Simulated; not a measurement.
# BBr3 in 8 trial structures

BBr3 was placed in 8 structures, taken from a database of computed structures, borrowed from other compounds or built from prototypes, and relaxed with PBEsol and then r2SCAN+rVV10, symmetry kept. Energies are static, from a final single point; gaps are the least over its mesh and special points. Computed values for non-magnetic cells; some structures come from databases, others from prototypes and may be hypothetical.

| start | ends in | volume (Å³/atom) | energy, r2SCAN+rVV10 (meV/atom) | gap, r2SCAN+rVV10 (eV) | shaken (PBEsol) |
| --- | --- | --- | --- | --- | --- |
| AlCl3 type (No. 12) | C2/m | 22.65 | 657 | 2.05 | falls 513 meV |
| CaP3 type (No. 2) | P-1 | 30.27 | 5 | 3.85 | returns (8 atoms) |
| GdF3 type (No. 225) | Fm-3m | 23.15 | 1924 | metal | falls 1726 meV |
| ReO3 type (No. 221) | Pm-3m | 25.84 | 1110 | metal | falls 944 meV |
| database cell P6_3/m (8 atoms) | P6_3/m | 29.71 | 0 | 4.02 | returns (8 atoms) |
| BiI3 type (No. 148) | R-3c | 29.88 | 2 | 3.89 | returns (8 atoms) |
| ReO3 type (No. 167) | R-3c | 20.86 | 864 | 0.74 | falls 750 meV |
| TiPt3 type (No. 194) | P6_3/mmc | 28.43 | 1049 | 0.19 | falls 888 meV |

Energies count from the lowest cell; the last column tells what a randomly displaced small cell does when relaxed without symmetry, which tests only the distortions that fit it.

The two lowest cells, from database cell P6_3/m (8 atoms) and BiI3 type (No. 148), differ by 2 meV an atom, too little for a functional to decide. With PBEsol some shaken cells land within 15 meV an atom of the lowest symmetric one. Other structures, not tried here, could lie lower.

The falls are PBEsol's, in meV an atom on the shaken cell's own mesh; a cell that falls isn't a minimum, and its place in the table may change once it distorts.

The cells in order of energy (the first three):
- database cell P6_3/m (8 atoms): P6_3/m, 29.71 Å³ an atom. Around B lie 3 Br at 1.90 Å; around Br lie 1 B at 1.90 Å.
- BiI3 type (No. 148): R-3c, 29.88 Å³ an atom. Around B lie 3 Br at 1.90 Å; around Br lie 1 B at 1.90 Å.
- CaP3 type (No. 2): P-1, 30.27 Å³ an atom. B has 3 Br at 1.90 Å; Br has 1 B at 1.90 Å.

The lowest symmetric cell:
```xyz
8
Lattice="6.3919 0.0000 0.0000 -3.1959 5.5355 0.0000 0.0000 0.0000 6.7170" Properties=species:S:1:pos:R:3 pbc="T T T"
B     0.0000    3.6903    1.6792
B     3.1959    1.8452    5.0377
Br   -0.8665    1.9991    1.6792
Br    4.2274    0.2492    5.0377
Br    1.2980    1.7499    5.0377
Br    1.8979    3.7856    1.6792
Br   -1.0315    5.2863    1.6792
Br    4.0624    3.5364    5.0377
```

Spin-orbit coupling is left out.

Wall times with 4 to 8 atoms in the input: r2SCAN+rVV10 single point (8 runs), 7.2 to 28 s each; PBEsol relaxation (16 runs), 4.6 s to 12 min each; r2SCAN+rVV10 relaxation (8 runs), 22 s to 2.2 min each. They ran on 2 to 4 threads of various AMD EPYC, Arm Neoverse and Intel Xeon processors. Launch command of the longest: `dft run input.yaml --threads 2 --pin off --max-ram 2211MiB --backend cpu --events-out ev --progress --plain --runs-dir out`. Each time covers all that its run computed. The hosts were shared, and the program was a development build.
